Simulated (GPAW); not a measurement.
Set up this calculation in GPAW 26.7.0, as a Python script.

```
Task                : single point
Functional          : PBE
Potentials or basis : GPAW PAW data sets (gpaw-data 1.2.1)
Cutoff              : 800 eV
Basis               : pw
k mesh              : 8 × 8 × 8
Occupations         : fermi-dirac, width 0.05 eV
Spin                : collinear spin, ferromagnetic start
Starting moments    : [6.0, 0.0] μB
Maxiter             : 150
```

The structure of TbP lies in TbP.xyz:

```xyz
2
Lattice="0.0000000000 2.8440000000 2.8440000000 2.8440000000 0.0000000000 2.8440000000 2.8440000000 2.8440000000 0.0000000000" Properties=species:S:1:pos:R:3 pbc="T T T"
Tb     0.0000000000      0.0000000000      0.0000000000
P      2.8440000000      2.8440000000      2.8440000000
```

One way to write it, as run:

run.py

```python
from ase.io import read
from gpaw import PW
from gpaw.dft import DFT

atoms = read('TbP.xyz')
atoms.set_initial_magnetic_moments([6.0, 0.0])

dft = DFT(atoms,
          mode=PW(800),
          xc='PBE',
          kpts={'size': (8, 8, 8), 'gamma': True},
          occupations={'name': 'fermi-dirac', 'width': 0.05},
          nbands=25,
          convergence={'density': 1e-05, 'energy': 1e-05},
          maxiter=150,
          txt='gpaw.txt')
print(f'Energy: {dft.calculate_energy():.6f} eV')
print('Forces (eV/A):')
print(dft.calculate_forces().round(4))
print('Stress (eV/A^3):', dft.calculate_stress().round(6))
print('Moments:', dft.magmoms()[1].round(3))
dft.write_gpw_file('gs.gpw')
```

Potentials or basis: GPAW PAW data sets (gpaw-data 1.2.1), pw.

The run is started by

```bash
$ OMP_NUM_THREADS=1 python run.py
```

It gave:

```yaml
Pressure: -0.3 GPa
Band_gap_on_the_k_mesh: none (metal or under the smearing width)
Net_moment: 6.01 μB per cell
Site_moments: Tb +5.86; P +0.00 μB
```

Caveat: one-centre terms of the f shell are cut off; the magnetic or orbital state may not be the lowest; spin-orbit coupling is left out, which moves the levels of the heavy elements; without U or exact exchange the f levels are misplaced, which can close gaps and shift moments and volumes.

Wall time 100 s on 1 thread of Arm Neoverse V2, on a shared host, peak memory 0.25 GiB.
